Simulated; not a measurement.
# LaCu2Si2 (I4/mmm): reference runs

How does LaCu2Si2 come out in PBE? The cell is run as given and disturbed.

All numbers are computed with an electronic-structure code; they aren't measurements. Logs are shortened: lines on timing, memory, paths and dates and some standing lists are left out, and cuts for length are marked.

**1. Starting point**

It takes space group I4/mmm (No. 139, tetragonal). Conventional cell: a = 4.143 Å, b = 4.143 Å, c = 9.890 Å, α = 90.00°, β = 90.00°, γ = 90.00°. La (site symmetry 4/mmm) has 8 Si at 3.17 Å and 8 Cu at 3.23 Å as nearest neighbours. Cu (site symmetry -4m2) is surrounded by 4 Si at 2.42 Å. Around Si (site symmetry 4mm) lie 4 Cu at 2.42 Å and 1 Si at 2.44 Å.

The cell comes from a database or a generator and needn't be the stable form of this composition.

**2. Single point, PBE**

Contents of input.yaml:

```yaml
crystal:
  lattice:
    - [-2.0716790538, 2.0716790538, 4.9449386257]
    - [2.0716790538, -2.0716790538, 4.9449386257]
    - [2.0716790538, 2.0716790538, -4.9449386257]
  atoms:
    - { symbol: La, position: [0.0, 0.0, 0.0] }
    - { symbol: Cu, position: [0.75, 0.25, 0.5] }
    - { symbol: Cu, position: [0.25, 0.75, 0.5] }
    - { symbol: Si, position: [0.37662911, 0.37662911, 0.0] }
    - { symbol: Si, position: [0.62337089, 0.62337089, 0.0] }
hamiltonian:
  xc: pbe
  pseudopotentials: { kind: paw }
kpoints:
  mp_grid: { grid: [9, 9, 9] }
scf:
  occupations: { method: fermi_dirac, width: 0.05 }
output:
  forces: true
  stress: true
  eigenvalues: true
```

Potentials or basis: built-in PAW.

Launch:

```console
$ dft run input.yaml --threads 2 --pin off --max-ram 5120MiB --backend cpu --events-out ev --progress --plain --runs-dir out
```

The program printed:

```text
Warning: RAYON_NUM_THREADS=2 ignored (pool sized by the plan → 2); use --threads N
Engine: dft, x86_64-unknown-linux-gnu
Pseudopotentials: kind: paw
Pseudopotential: La, paw, valence charge 11, recommended cutoff 420 eV (normal), La.paw
Pseudopotential: Cu, paw, valence charge 19, recommended cutoff 420 eV (normal), Cu.paw
Pseudopotential: Si, paw, valence charge 4, recommended cutoff 420 eV (normal), Si.paw
Functional definition: PBE
  parameter kappa = 0.804
  parameter beta = 0.06672455060314922
  exchange = pbe_x(kappa = kappa, mu = beta*pi^2/3)
  correlation = pbe_c(beta = beta)
Crystal: 5 atoms, lattice volume = 84.892 Å³
Basis set: ecut = 420 eV, 1661 PW (Γ), exchange–correlation on 80×80×80 points (8 copies of the dense FFT grid, shifted against one another)
Bands: 35, of which v1, the nominal top of the filled ones, is band 29 counted from 1 (28 counted from 0)
Symmetry: 16 space group operations
Space group: I4/mmm (ITA 139), of the structure as read, at distance tolerance 4.4e-5 Å
k-points: 75 of 729
Non-local potential: La, projectors of the file, l = 0: 3, l = 1: 2, l = 2: 2, l = 3: 3
Non-local potential: Cu, projectors of the file, l = 0: 3, l = 1: 2, l = 2: 3, l = 3: 1
Non-local potential: Si, projectors of the file, l = 0: 2, l = 1: 2, l = 2: 2
PAW form: soft (Blöchl's): semilocal exchange-correlation on the pseudo side does not see the compensation charge
PAW one-centre angular grid: La, 590 points (default); XC on 64 Gauss nodes
PAW one-centre angular grid: Cu, 590 points (default); XC on 64 Gauss nodes
PAW one-centre angular grid: Si, 110 points (default); XC on 64 Gauss nodes
Initial density: superposition of atomic densities (neutral atoms: chi_scale 0, normalization atom), corrected by the library's trained network
Initial wavefunctions: pseudopotential atomic-orbital guess
Functional: x = pbe(κ = 0.804, μ = 0.2195149727645171), c = pbe(β = 0.06672455060314922)
SCF iter   1: F=—  HF=-20775.025182 eV  |F-HF|=—  |Δ(HF+E_count)|=         —  Δρ=1.55e-3  dr2=1.56e-3  ethr=1.77e-3  ⟨swp⟩=5.9  Hψ=10641  notcnv=0
preconditioner: auto → Kerker (q_TF=auto, 2.553 Å⁻¹)  [metal: Δε(μ)=0.031 eV  Ē_g=7.752 eV  σ=0.050 eV  W_gap=0.15  n_scr=32 (ndim 8)  ℏωp=25.2 eV  f_vac=0.000  D(μ)=1.31/eV (n_scr^D=10)]
SCF iter   2: F=—  HF=-20775.025252 eV  |F-HF|=—  |Δ(HF+E_count)|=   6.98e-5  Δρ=1.00e-3  dr2=5.47e-4  ethr=2.73e-6  ⟨swp⟩=3.0  Hψ=5653  notcnv=0  defer=1
SCF iter   3: F=—  HF=-20775.025209 eV  |F-HF|=—  |Δ(HF+E_count)|=   4.30e-5  Δρ=8.98e-4  dr2=4.97e-4  ethr=9.59e-7  ⟨swp⟩=2.0  Hψ=4424  notcnv=0  defer=1
SCF iter   4: F=—  HF=-20775.025144 eV  |F-HF|=—  |Δ(HF+E_count)|=   6.53e-5  Δρ=3.63e-4  dr2=7.03e-5  ethr=8.71e-7  ⟨swp⟩=2.0  Hψ=3653  notcnv=0  defer=1
SCF iter   5: F=—  HF=-20775.025138 eV  |F-HF|=—  |Δ(HF+E_count)|=   5.11e-6  Δρ=1.38e-4  dr2=1.24e-5  ethr=1.23e-7  ⟨swp⟩=2.3  Hψ=3918  notcnv=0  defer=1
SCF iter   6: F=—  HF=-20775.025137 eV  |F-HF|=—  |Δ(HF+E_count)|=   1.32e-6  Δρ=2.13e-5  dr2=3.66e-7  ethr=2.18e-8  ⟨swp⟩=2.2  Hψ=3987  notcnv=0  defer=1
SCF iter   7: F=—  HF=-20775.025137 eV  |F-HF|=—  |Δ(HF+E_count)|=   1.69e-7  Δρ=2.70e-5  dr2=4.42e-7  ethr=1.75e-10  ⟨swp⟩=8.7  Hψ=11743  notcnv=0
SCF iter   8: F=-20775.025137 eV  HF=-20775.025137 eV  |F-HF|=2.00e-9  |Δ(HF+E_count)|=   5.22e-8  Δρ=4.34e-6  dr2=1.15e-8  ethr=1.75e-10  ⟨swp⟩=3.7  Hψ=10421  notcnv=0
SCF 1 converged in 8 iterations: F = -20775.025137 eV  dr2 = 1.15e-8
SCF converged after 8 iterations
Free energy (F): -20775.025137 eV
Harris-Foulkes:  -20775.025137 eV  (|F-HF|=2.00e-9)
Internal energy: -20775.013907 eV  (E = F + TS)
E sigma→0 (E₀):  -20775.019522 eV
Entropy (-TS):   -0.011230 eV (-2.246 meV/atom)
Fermi energy:    12.882595 eV
--- Per-component energies (eV) ---
  E_band       = -847.813722
  E_kinetic    = 875.561928
  E_local      = -11606.356664  (includes V_loc(G=0)·N_el)
  E_nonlocal   = 919.342384
  E_hartree    = 5201.385360
  E_xc         = -432.248436
  E_vxc        = -476.853240  (∫ρ·V_xc dr)
  E_paw        = -9762.130871  (= ΣΔE_a)
  E_vpaw       = -962.268127  (= ΣTr[D̂ρ^β])
  E_aug_tail   = 0.000483  (compensation charges beyond the density's cutoff)
  E_ewald      = -5970.568091
  E_smearing   = -0.011230  (= −TS)
  E_closure    = -0.000000  (closes the sum)
  Σ components = -20775.025137   (vs F -20775.025137, Δ=0.00e0)
--- Forces (eV/Å), atoms counted from 1 ---
  atom   1  La    -0.00000000     0.00000000     0.00000000
  atom   2  Cu     0.00000000     0.00000000     0.00000000
  atom   3  Cu     0.00000000    -0.00000000     0.00000000
  atom   4  Si     0.00000000    -0.00000000     0.11604987
  atom   5  Si     0.00000000    -0.00000000    -0.11604987
  max |Σ_I F_I| component: 1.04e-16 eV/Å
--- Stress (GPa, compression-positive) ---
        1.684527      -0.000000      -0.000000
       -0.000000       1.684527      -0.000000
        0.000000       0.000000       1.562590
  P = ⅓ Tr σ = 1.6439 GPa (16.439 kbar)
--- Band table (eV; the first three rows and the last of 75) ---
  k-point 0: bands = ["-100.2813", "-100.2802", "-57.6572", "-57.6555", "-57.6391", "-57.6391", "-57.6295", "-57.6295", "-19.1788", "-3.0879", "-2.8629", "-2.8629", "2.3853", "6.2442", "7.1747", "8.8670", "8.8670", "8.9196", "9.5692", "9.5692", "9.7018", "9.9343", "10.0319", "10.0430", "10.3332", "10.9370", "10.9370", "12.0759", "13.4597", "13.4597", "14.0776", "15.4675", "15.6078", "15.6078", "15.6314"]
  k-point 1: bands = ["-100.2812", "-100.2803", "-57.6571", "-57.6556", "-57.6392", "-57.6379", "-57.6307", "-57.6294", "-19.1730", "-3.0751", "-2.9409", "-2.9050", "2.6525", "6.1715", "7.3532", "8.6636", "8.9301", "9.0178", "9.3853", "9.3914", "9.6745", "9.8756", "9.9587", "10.0127", "10.0659", "10.8601", "11.3082", "11.9094", "12.5737", "13.9598", "14.7346", "15.4535", "15.5791", "15.5899", "15.6096"]
  k-point 2: bands = ["-100.2810", "-100.2804", "-57.6568", "-57.6559", "-57.6395", "-57.6348", "-57.6338", "-57.6292", "-19.1582", "-3.0916", "-3.0450", "-3.0097", "3.2695", "6.0485", "7.5141", "8.5246", "8.5804", "9.1010", "9.1456", "9.2286", "9.6233", "9.7434", "9.7523", "9.8667", "10.0552", "10.8043", "11.6823", "11.7379", "11.8341", "14.8323", "15.3636", "15.4065", "15.4366", "15.5001", "15.5003"]
  k-point 74: bands = ["-100.2812", "-100.2802", "-57.6571", "-57.6556", "-57.6388", "-57.6388", "-57.6298", "-57.6298", "-19.1740", "-3.2115", "-2.9322", "-2.8589", "3.8374", "4.1198", "8.2027", "8.7316", "8.7458", "8.9615", "9.2321", "9.2704", "9.4003", "9.5170", "9.9056", "10.2171", "10.7656", "11.4663", "12.6285", "12.9405", "14.1064", "14.6768", "14.7863", "14.9082", "14.9365", "15.3554", "15.3692"]
```

It took 6.1 s on 2 threads of AMD EPYC 7B13 (Zen 3), shared host; peak memory 0.55 GiB.

Results:

```yaml
Free_energy: -20775.0251 eV
Pressure: 1.6 GPa
Largest_force: 0.116 eV/Å
Band_gap_on_the_k_mesh: none (metal or under the smearing width)
```

Forces on the atoms (eV/Å):
```
La   0.000  0.000  0.000
Cu   0.000  0.000  0.000
Cu   0.000  0.000  0.000
Si   0.000  0.000  0.116
Si   0.000  0.000 -0.116
```

Stress tensor (GPa, compression positive):
```
1.68 0.00 0.00
0.00 1.68 0.00
0.00 0.00 1.56
```

**3. Single point, PBE (atoms moved at random, drawn with an rms of 0.05 Å)**

Contents of input.yaml:

```yaml
crystal:
  lattice:
    - [-2.0716790538, 2.0716790538, 4.9449386257]
    - [2.0716790538, -2.0716790538, 4.9449386257]
    - [2.0716790538, 2.0716790538, -4.9449386257]
  atoms:
    - { symbol: La, position: [-0.004773, -0.002893, -0.004248] }
    - { symbol: Cu, position: [0.750572, 0.253421, 0.499412] }
    - { symbol: Cu, position: [0.258947, 0.754043, 0.507797] }
    - { symbol: Si, position: [0.380988, 0.373549, -0.002124] }
    - { symbol: Si, position: [0.628132, 0.616233, 0.000974] }
hamiltonian:
  xc: pbe
  pseudopotentials: { kind: paw }
kpoints:
  mp_grid: { grid: [9, 9, 9] }
scf:
  occupations: { method: fermi_dirac, width: 0.05 }
output:
  forces: true
  stress: true
  eigenvalues: true
  write_density: true
  write_potential: true
  elf: true
  volumetric_format: npy
```

Potentials or basis: built-in PAW.

Launch:

```console
$ dft run input.yaml --threads 2 --pin off --max-ram 5120MiB --backend cpu --events-out ev --progress --plain --runs-dir out
```

The program printed:

```text
Warning: RAYON_NUM_THREADS=2 ignored (pool sized by the plan → 2); use --threads N
[... 6 set-up lines as earlier in the session ...]
[... 64 lines left out ...]
        0.026622      -0.129236       1.990273
  P = ⅓ Tr σ = 1.7057 GPa (17.057 kbar)
--- Band table (eV; the first three rows and the last of 365) ---
  k-point 0: bands = ["-100.2607", "-100.2596", "-57.6435", "-57.6410", "-57.6181", "-57.6166", "-57.6052", "-57.6042", "-19.1781", "-3.0871", "-2.8691", "-2.8679", "2.3791", "6.2838", "7.1380", "8.8776", "8.8851", "8.9557", "9.5921", "9.5965", "9.7173", "9.9624", "10.0187", "10.0542", "10.3551", "10.9748", "10.9764", "12.0428", "13.3974", "13.4056", "14.0987", "15.4700", "15.6122", "15.6130", "15.6374"]
  k-point 1: bands = ["-100.2607", "-100.2597", "-57.6433", "-57.6412", "-57.6183", "-57.6157", "-57.6053", "-57.6048", "-19.1721", "-3.0743", "-2.9475", "-2.9111", "2.6477", "6.2104", "7.3157", "8.6800", "8.9446", "9.0471", "9.3950", "9.4387", "9.6918", "9.9025", "9.9838", "9.9957", "10.0813", "10.8891", "11.3487", "11.8696", "12.5261", "13.9098", "14.7492", "15.4561", "15.5832", "15.5954", "15.6196"]
  k-point 2: bands = ["-100.2605", "-100.2599", "-57.6430", "-57.6414", "-57.6189", "-57.6136", "-57.6078", "-57.6040", "-19.1573", "-3.1000", "-3.0437", "-3.0164", "3.2612", "6.0866", "7.4862", "8.5265", "8.6137", "9.1166", "9.1773", "9.2598", "9.6413", "9.7688", "9.7769", "9.8500", "10.0728", "10.8295", "11.6865", "11.7119", "11.8232", "14.8052", "15.3706", "15.4134", "15.4467", "15.5046", "15.5084"]
  k-point 364: bands = ["-100.2604", "-100.2600", "-57.6432", "-57.6413", "-57.6184", "-57.6131", "-57.6097", "-57.6030", "-19.1487", "-3.2274", "-3.0413", "-3.0119", "3.7204", "5.5871", "7.8106", "8.3082", "8.7861", "9.1445", "9.1903", "9.2615", "9.5432", "9.6372", "9.7075", "9.7492", "10.2394", "10.7054", "11.2272", "11.7842", "12.2596", "14.6224", "15.0663", "15.3250", "15.3871", "15.5249", "15.5793"]
```

rho_z.tsv:

```text
# z_ang	rho[e/angstrom^3]
# format = dft-planar-average/11
# lattice	-2.071679054	2.071679054	4.944938626
# lattice	2.071679054	-2.071679054	4.944938626
# lattice	2.071679054	2.071679054	-4.944938626
# sites	5
# site	57	-0.004905736	-0.012695249	-0.016901800
# site	29	0.004684066	2.064558693	2.495122077
# site	29	2.077672421	0.026312396	2.498148379
# site	14	-0.019811467	0.011010974	3.741642205
# site	14	-0.022633094	0.026668724	6.148492183
0.000000	3.735032e-1
0.143693	3.729307e-1
0.287385	3.720052e-1
0.431078	3.704778e-1
0.574771	3.681972e-1
0.718463	3.649587e-1
[... 32 lines left out ...]
5.460321	3.738078e-1
5.604014	3.738433e-1
```

Wall time 61 s (2 threads of AMD EPYC 7B13 (Zen 3), shared host); peak memory 1.1 GiB.

What came out:

- Free energy: -20775.0109 eV
- Pressure: 1.7 GPa
- Largest force: 0.303 eV/Å
- Band gap on the k mesh: none (metal or under the smearing width)

Forces on the atoms (eV/Å):
```
La  -0.062  0.210  0.210
Cu  -0.108  0.066 -0.177
Cu  -0.118 -0.038 -0.200
Si   0.143 -0.135 -0.048
Si   0.145 -0.103  0.216
```

Levels at points of the mesh, in eV from the Fermi level:
```tsv
k point	band 27	band 28	band 29	band 30	band 31	band 32
(0.00, 0.00, 0.00)	-1.90	-0.84	0.52	0.53	1.22	2.59
```

Spin-orbit coupling is left out, which matters for the levels of La.
